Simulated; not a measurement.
Crystal: NaBi.

```
Bi Na
1.0
     3.40520    0.00000    0.00000
     0.00000    3.40520    0.00000
     0.00000    0.00000    4.86714
Bi Na
1 1
Cartesian
  0.0000 0.0000 0.0000
  1.7026 1.7026 2.4336
```

The cell is a database's computed one.

| Item | Value |
| --- | --- |
| Program | unnamed code |
| Task | relaxation of cell and atoms |
| Functional | revPBE |
| Dispersion | D3(BJ) |
| Potentials or basis | built-in PAW |
| Cutoff | 420 eV (not typed: the program's choice for these potentials) |
| k mesh | 8 × 8 × 6 |
| Occupations | fermi-dirac, width 0.05 eV |
| Spin | no spin polarisation |

At the start: volume 28.22 Å³/atom.

**Question.** Where does the relaxation end?

**Answer.** It ends after 5 steps and the volume is 26.55 Å³/atom (-5.9 %); space group P4/mmm (No. 123, to 0.05 Å).

The path:
| step | energy change (eV) | largest force (eV/Å) | volume (Å³) |
| --- | --- | --- | --- |
| 1 | 0.0000 | 0.0000 | 56.44 |
| 2 | -0.0186 | 0.0000 | 54.02 |
| 3 | -0.0210 | 0.0000 | 53.02 |
| 4 | -0.0211 | 0.0000 | 53.10 |
| 5 | -0.0206 | 0.0000 | 53.10 |

Final structure:
```
Bi Na
1.0
     3.35952    0.00000    0.00000
     0.00000    3.35952    0.00000
     0.00000    0.00000    4.70458
Bi Na
1 1
Direct
  0.00000 0.00000 0.00000
  0.50000 0.50000 0.50000
```

Caveat: the plane-wave basis is chosen anew once the cell has moved, so the energies of steps on either side of that aren't comparable; pairwise dispersion overbinds metals, which lowers pressure and volume; the PAW data sets come from PBE, with cores solved anew for the run's functional, which leaves a small shift of forces and pressure.

The revPBE+D3(BJ) cell relaxation behind this (2 atoms in its input) took 12 s on 2 threads of Intel Xeon at 2.5 GHz (Skylake/Cascade Lake), with a peak memory of 0.4 GiB. The command was `dft run input.yaml --threads 2 --pin off --max-ram 5632MiB --backend cpu --events-out ev --progress --plain --runs-dir out`. The host was shared with other jobs. The program was a development build.
